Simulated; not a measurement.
# ThP (P1): notebook, part 2 of 2

Earlier steps stand in the parts before.

## (4) Relaxation of the atoms, PBE+D3(BJ), spin-orbit coupling, no magnetisation (atoms moved at random, drawn with an rms of 0.1 Å)

File input.yaml:

```yaml
crystal:
  lattice:
    - [0.0, 2.912, 2.912]
    - [2.912, 0.0, 2.912]
    - [2.912, 2.912, 0.0]
  atoms:
    - { symbol: Th, position: [0.486255, 0.50304, 0.511459] }
    - { symbol: P, position: [0.019232, -0.006665, -0.015078] }
kpoints:
  mp_grid: { grid: [6, 6, 6] }
scf:
  occupations: { method: tetrahedron }
hamiltonian:
  xc: pbe
  dispersion: d3bj
  pseudopotentials: { kind: all_electron, lapw: { basis_error: 0.001 } }
magnetization:
  noncollinear: true
  spin_orbit: true
output:
  forces: true
  stress: true
relax:
  f_tol: 0.01
  max_steps: 60
```

Potentials or basis: all-electron LAPW, relativistic spinors.

Command:

```
$ dft run input.yaml --threads 2 --pin off --max-ram 6144MiB --backend cpu --events-out ev --progress --plain --runs-dir out
```

Output:

```text
Warning: relax: with tetrahedron occupations the Hellmann–Feynman forces and the energy need not agree along the walk (scf.occupations.method in the input reference, under Limitations); prefer a smearing scheme for the relaxation and re-run the relaxed geometry with tetrahedron occupations for the final energies/DOS
Warning: output.forces, output.stress, relax.cell or npt_langevin: where a Kohn–Sham band that disperses or a degenerate level is filled in part under the method tetrahedron, the forces or the stress that this run publishes need not agree with its energy (scf.occupations.method in the input reference, under Limitations); prefer a smearing scheme for the forces or the stress
Warning: RAYON_NUM_THREADS=2 ignored (pool sized by the plan → 2); use --threads N
The last accepted step is kept in <dir> (removed where the run ends without a failure and the disk answers)
LAPW: plane waves up to 7.102 Å⁻¹, error target 1.0e-3 eV per atom; Dirac's equation on spinors; P in spheres of 1.205 Å, 13 of its electrons in bands; Th in spheres of 1.518 Å, 30 of its electrons in bands (how accurate: hamiltonian.pseudopotentials.lapw.basis_error, Limitations)
Engine: dft, aarch64-unknown-linux-gnu
Pseudopotentials: kind: all_electron
Pseudopotential: Th, LAPW, valence charge 30, lapw/all_electron/dirac/gaussian/Th, Dirac's equation, gaussian nucleus
Pseudopotential: P, LAPW, valence charge 13, lapw/all_electron/dirac/gaussian/P, Dirac's equation, gaussian nucleus
Functional definition: PBE
  parameter kappa = 0.804
  parameter beta = 0.06672455060314922
  exchange = pbe_x(kappa = kappa, mu = beta*pi^2/3)
  correlation = pbe_c(beta = beta)
davidson cushion auto → on  (no smearing: the cushion is to keep the highest requested band from converging to the state above it; pin scf.eigensolver.cushion to override)
non-collinear run that drives no moment, with spin-orbit: no starting moment large enough to seed its density (crystal.atoms[].spin), no starting occupations that ask for one, no magnetisation constraint and no magnetic field, so the semilocal B_xc is pinned to zero
Crystal: 2 atoms, lattice volume = 49.386 Å³
Basis set: ecut = 192.16822729463183 eV, 307 PW (Γ), exchange–correlation at level 2
Bands: 52, of which v1, the nominal top of the filled ones, is band 43 counted from 1 (42 counted from 0)
Symmetry: 1 space group operations + 1 with time reversal
Magnetic group: BNS 1.2 (UNI 2), of the structure as read, at distance tolerance 3.7e-5 Å
k-points: 112 of 216 (time reversal used)
Non-local potential: Th, projectors of the file, none
Non-local potential: P, projectors of the file, none
Initial density: superposition of atomic densities (chi_scale 0.1, normalization cell, long waves kept (reshape's long-wave potential 0.00 eV rms))
Initial wavefunctions: plane waves of lowest kinetic energy (no species holds an atomic orbital)
Functional: x = pbe(κ = 0.804, μ = 0.2195149727645171), c = pbe(β = 0.06672455060314922)
iter 1 solved again at ethr=2.27e-3 eV; its pass at ethr=1.00e-1 eV (dr2=9.77e-1 eV) is discarded
SCF iter   1: F=—  HF=-731035.608588 eV  |F-HF|=—  |Δ(HF+E_count)|=         —  Δρ=3.03e-2  dr2=9.78e-1  dr2_m=0.00e0 (ungated)  ethr=2.27e-3  |M|=0.00e0 ∫|m|=0.00e0 μB  β_m=0.30  ⟨swp⟩=2.0  Hψ=38038  notcnv=0
preconditioner: auto → Kerker (q_TF=auto, 2.666 Å⁻¹)  [metal: no gap  n_scr=14 (ndim 8)  ℏωp=19.1 eV  f_vac=0.000]
spin=Noncollinear: Kerker preconditioning applied to the charge; magnetization (m_x, m_y, m_z) channels mix plain (no charge-response kernel on spin).
SCF iter   2: F=—  HF=-731035.500150 eV  |F-HF|=—  |Δ(HF+E_count)|=   1.08e-1  Δρ=2.40e-2  dr2=6.21e-1  dr2_m=0.00e0 (ungated)  ethr=2.27e-3  |M|=0.00e0 ∫|m|=0.00e0 μB  β_m=0.64  ⟨swp⟩=2.0  Hψ=18480  notcnv=0
[... 34 lines left out ...]
SCF iter   9: F=-731035.425195 eV  HF=-731035.425195 eV  |F-HF|=3.03e-9  |Δ(HF+E_count)|=   8.29e-7  Δρ=5.41e-6  dr2=2.48e-8  dr2_m=0.00e0 (ungated)  ethr=3.10e-10  |M|=0.00e0 ∫|m|=0.00e0 μB  ⟨swp⟩=3.0  Hψ=19561  notcnv=0
SCF 3 converged in 9 iterations: F = -731035.425195 eV  dr2 = 2.48e-8
relax step   3: F+E_penalty+E_count = -731035.42519476 eV  Δ(F+E_penalty+E_count) = -6.445e-2 eV  max|allowed force component| = 5.268e-3 eV/Å  Δτ_max = 0.0630 Å  (9 SCF iters, accepted)
SCF converged after 9 iterations
Stability not checked: this state was not tested for a lower state beside it, because cold or Methfessel-Paxton smearing, or corrected tetrahedra, fill the levels in a way that the test cannot read (fill_not_monotonic; see scf.lower_state_search)
Magnetization: |M| = 0.0000 μB,  M = (+0.0000, +0.0000, +0.0000) μB
Absolute magnetization: 0.0000 μB (∫|m|)
  site 0: m = (+0.0000, +0.0000, +0.0000) μB, |m| = 0.0000 μB  (R = 1.52 Å)
  site 1: m = (+0.0000, +0.0000, +0.0000) μB, |m| = 0.0000 μB  (R = 1.21 Å)
Free energy (F): -731035.425195 eV
Harris-Foulkes:  -731035.425195 eV  (|F-HF|=3.03e-9)
Internal energy: -731035.424929 eV  (E = F + TS)
E sigma→0 (E₀):  -731035.425195 eV
Entropy (-TS):   -0.000266 eV (-0.133 meV/atom)
Fermi energy:    17.155329 eV
--- Per-component energies (eV) ---
  E_band       = -3040.542650
  E_kinetic    = 882160.845324
  E_xc         = -13141.518740
  E_electrostatic = -1600053.811295  (all electrons and nuclei)
  E_disp       = -0.940218  (pairwise vdW)
  E_smearing   = -0.000266  (= −TS)
  E_closure    = 0.000000  (closes the sum)
  E_atoms      = -731018.649710  (free atoms, spherical and without spin; not in F)
  Σ components = -731035.425195   (vs F -731035.425195, Δ=0.00e0)
  Basis errors (estimates in eV, not in F): energy 5.3e-4 per atom: plane waves 5.0e-4 (2.9e-4 summed), levels above the bands 0.0e0, relativity 2.2e-7, radial functions 2.7e-5, core shells 5.6e-7; eigenvalues (radial functions only) 4.5e-7; not estimated: angular momenta, meshes, grids; target (lapw.basis_error) 1.0e-3; muffin-tin radii P 1.205 Å, Th 1.518 Å
--- Forces (eV/Å), atoms counted from 1 ---
  atom   1  Th    -0.00527069     0.00093273     0.00336802
  atom   2  P      0.00526516    -0.00093152    -0.00336370
  max |Σ_I F_I| component: 5.53e-6 eV/Å
--- Stress (GPa, compression-positive) ---
       -1.471512       0.000006       0.000021
        0.000006      -1.471579      -0.000003
        0.000021      -0.000003      -1.471552
  P = ⅓ Tr σ = -1.4715 GPa (-14.715 kbar)
--- Band table (eV; the first three rows and the last of 112) ---
  k-point 0: bands = ["-257.5017", "-257.5017", "-200.5407", "-200.5407", "-154.1732", "-154.1732", "-154.1732", "-154.1732", "-150.6396", "-150.6396", "-101.7237", "-101.7237", "-100.8082", "-100.8082", "-100.8082", "-100.8082", "-70.5465", "-70.5465", "-70.5465", "-70.5465", "-63.7322", "-63.7322", "-63.7305", "-63.7305", "-63.7304", "-63.7304", "-22.2065", "-22.2065", "-5.8479", "-5.8479", "1.8574", "1.8574", "1.8574", "1.8574", "6.0272", "6.0272", "15.3039", "15.3039", "15.5150", "15.5150", "15.5150", "15.5150", "17.1666", "17.1666", "17.1666", "17.1666", "17.4481", "17.4481", "18.4332", "18.4332", "18.4611", "18.4611"]
  k-point 1: bands = ["-257.5017", "-257.5017", "-200.5407", "-200.5407", "-154.1732", "-154.1732", "-154.1732", "-154.1732", "-150.6396", "-150.6396", "-101.7237", "-101.7237", "-100.8082", "-100.8082", "-100.8082", "-100.8082", "-70.5465", "-70.5465", "-70.5465", "-70.5465", "-63.7322", "-63.7322", "-63.7305", "-63.7305", "-63.7304", "-63.7304", "-22.1955", "-22.1955", "-5.8912", "-5.8912", "1.5206", "1.5208", "1.8317", "1.8317", "6.6224", "6.6227", "14.3096", "14.3099", "14.7769", "14.7772", "14.8140", "14.8140", "17.1375", "17.1376", "17.5860", "17.5860", "17.7139", "17.7141", "18.9435", "18.9437", "19.0349", "19.0350"]
  k-point 2: bands = ["-257.5017", "-257.5017", "-200.5407", "-200.5407", "-154.1732", "-154.1732", "-154.1732", "-154.1732", "-150.6396", "-150.6396", "-101.7237", "-101.7237", "-100.8082", "-100.8082", "-100.8082", "-100.8082", "-70.5465", "-70.5465", "-70.5465", "-70.5465", "-63.7322", "-63.7322", "-63.7305", "-63.7305", "-63.7304", "-63.7304", "-22.1734", "-22.1734", "-5.9786", "-5.9786", "1.0054", "1.0055", "1.7814", "1.7814", "7.7678", "7.7681", "12.6921", "12.6921", "13.9493", "13.9493", "13.9828", "13.9828", "17.5557", "17.5558", "18.3676", "18.3676", "18.4262", "18.4263", "19.4438", "19.4439", "19.5339", "19.5341"]
  k-point 111: bands = ["-257.5017", "-257.5017", "-200.5407", "-200.5407", "-154.1732", "-154.1732", "-154.1732", "-154.1732", "-150.6396", "-150.6396", "-101.7237", "-101.7237", "-100.8082", "-100.8082", "-100.8082", "-100.8082", "-70.5465", "-70.5465", "-70.5465", "-70.5465", "-63.7322", "-63.7322", "-63.7305", "-63.7305", "-63.7304", "-63.7304", "-22.1623", "-22.1623", "-6.0226", "-6.0226", "0.7950", "0.7950", "1.7567", "1.7567", "8.4144", "8.4144", "11.9045", "11.9045", "13.6250", "13.6250", "13.6831", "13.6831", "18.1490", "18.1490", "18.7279", "18.7279", "18.7586", "18.7586", "19.6139", "19.6139", "19.6854", "19.6854"]
--- Relaxed structure (3 steps of the walk, 2 accepted, 0 SCFs on fresh bases) ---
  F+E_penalty+E_count = -731035.42519476 eV   max|allowed force component| = 5.268e-3 eV/Å
  atoms:
    - { symbol: Th, position: [0.5026438087735108, 0.4982170387588445, 0.4982707679421834] }
    - { symbol: P, position: [0.00284319122648917, -0.0018420387588444884, -0.0018897679421834112] }
```

Run time: 4 min. Hardware: 2 threads of Arm Neoverse V2, shared host; peak memory 0.76 GiB.

Results:

- Free energy: -731035.4252 eV
- Energy gained by relaxing: 32.2 meV/atom
- Ionic steps: 2
- Pressure after relaxing: -1.5 GPa
- Largest force after relaxing: 0.006 eV/Å
- Band gap on the k mesh: none (metal or under the smearing width)

Forces in eV/Å, atoms in the order of the input:
```
Th  -0.005  0.001  0.003
P    0.005 -0.001 -0.003
```

Step by step:
```
step  energy change (eV)  largest force (eV/Å)
   1              0.0000                1.0419
   2             -0.0645                0.0063
```

Final structure:
```yaml
crystal:
  lattice:
    - [0.00000, 2.91200, 2.91200]
    - [2.91200, 0.00000, 2.91200]
    - [2.91200, 2.91200, 0.00000]
  atoms:
    - { symbol: Th, position: [0.50264, 0.49822, 0.49827] }
    - { symbol: P, position: [0.00284, 0.99816, 0.99811] }
```

Levels at points of the mesh, in eV from the Fermi level:
```csv
k point,band 40,band 41,band 42,band 43,band 44,band 45
"(0.00, 0.00, 0.00)",-1.64,-1.64,-1.64,0.01,0.01,0.01
"(0.00, 0.00, -0.50)",-3.53,-3.47,-3.47,0.99,0.99,1.57
"(0.00, -0.50, 0.00)",-3.53,-3.47,-3.47,0.99,0.99,1.57
"(0.00, -0.50, -0.50)",-2.10,-1.35,-1.35,-1.30,-1.30,1.94
"(-0.50, 0.00, 0.00)",-3.53,-3.47,-3.47,0.99,0.99,1.57
"(-0.50, 0.00, -0.50)",-2.10,-1.35,-1.35,-1.30,-1.30,1.94
"(-0.50, -0.50, 0.00)",-2.10,-1.35,-1.35,-1.30,-1.30,1.94
"(-0.50, -0.50, -0.50)",-3.53,-3.47,-3.47,0.99,0.99,1.57
```

Caveat: the k mesh is thin for a metal, which can move the energy by tens of meV per atom; pairwise dispersion overbinds metals, which lowers pressure and volume; with tetrahedron occupations forces and stress needn't match the slope of the energy.

## (5) The runs side by side

```csv
task,level,potentials or basis,spin,cell,k mesh,cutoff (eV),smearing,gap on the mesh (eV),pressure (GPa),largest force (eV/Å)
single point,PBE,"all-electron LAPW, scalar-relativistic",off,"atoms moved at random, drawn with an rms of 0.1 Å",8 × 8 × 8,178,gaussian 0.02 eV,none,2.6,1.04
single point,LDA,"all-electron LAPW, scalar-relativistic",off,"atoms moved at random, drawn with an rms of 0.1 Å",8 × 8 × 8,178,gaussian 0.02 eV,none,-2.3,1.00
relaxation of the atoms,PBE+D3(BJ),"all-electron LAPW, relativistic spinors","SOC, no magnetisation","atoms relaxed from: atoms moved at random, drawn with an rms of 0.1 Å",6 × 6 × 6,-,tetrahedron,none,-1.5,0.01
```

Alike in all rows: basis error allowed 0.001 eV/atom.

Caveats: spin-orbit coupling is left out, which moves the levels of the heavy elements (some runs); forces of over 1 eV/Å show positions far from the minimum, so gaps and moduli don't describe the material at rest (some runs); the k mesh is thin for a metal, which can move the energy by tens of meV per atom (some runs); pairwise dispersion overbinds metals, which lowers pressure and volume (some runs); with tetrahedron occupations forces and stress needn't match the slope of the energy (some runs).

Compare energies only between runs with the same functional and basis.
